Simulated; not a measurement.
Crystal: MgAl2C2.

```
Al Mg C
1.0
     3.37700    0.00000    0.00000
    -1.68850    2.92457    0.00000
     0.00000    0.00000    5.81700
Al Mg C
2 1 2
Direct
  0.66667 0.33333 0.62270
  0.33333 0.66667 0.37730
  0.00000 0.00000 0.00000
  0.66667 0.33333 0.26540
  0.33333 0.66667 0.73460
```

Base run:

```yaml
Program: an electronic-structure code
Functional: LDA
Potentials_or_basis: built-in PAW
Cutoff: "420 eV (not typed: the program's choice for these potentials)"
k_mesh: 7 × 7 × 4
Occupations: fermi-dirac, width 0.05 eV
Spin: no spin polarisation
```

Its results: band gap on the k mesh 1.64 eV, indirect (least direct gap 2.55 eV); pressure -3.6 GPa; largest force 2.994 eV/Å.

Q: The run is repeated on the same cell with these changes: functional from LDA to r2SCAN; cutoff from 420 eV (not typed: the program's choice for these potentials) to 500 eV (not typed: the program's choice for these potentials). What comes out?

A: Band gap on the k mesh 2.06 eV, indirect (least direct gap 3.01 eV); pressure 0.5 GPa; largest force 3.123 eV/Å.

r2SCAN gives the wider gap, since meta-GGAs in the generalised Kohn-Sham scheme recover part of the derivative discontinuity.

Caveats: the PAW data sets come from PBE, with cores solved anew for the run's functional, which leaves a small shift of forces and pressure; forces of over 1 eV/Å show positions far from the minimum, so gaps and moduli don't describe the material at rest; the k mesh misses the band edges, so the gap on the mesh is wider than the one along the path (some runs).

Wall time of the runs with 5 atoms in the input: LDA band structure, 3.9 s; r2SCAN band structure, 7 s. They ran on 2 threads of Arm Neoverse V1. Launch command: `dft run input.yaml --threads 2 --pin off --max-ram 5632MiB --backend cpu --events-out ev --progress --plain --runs-dir out`. The times give a sense of scale, and aren't a controlled comparison. The hosts were shared with other jobs. The program was a development build.
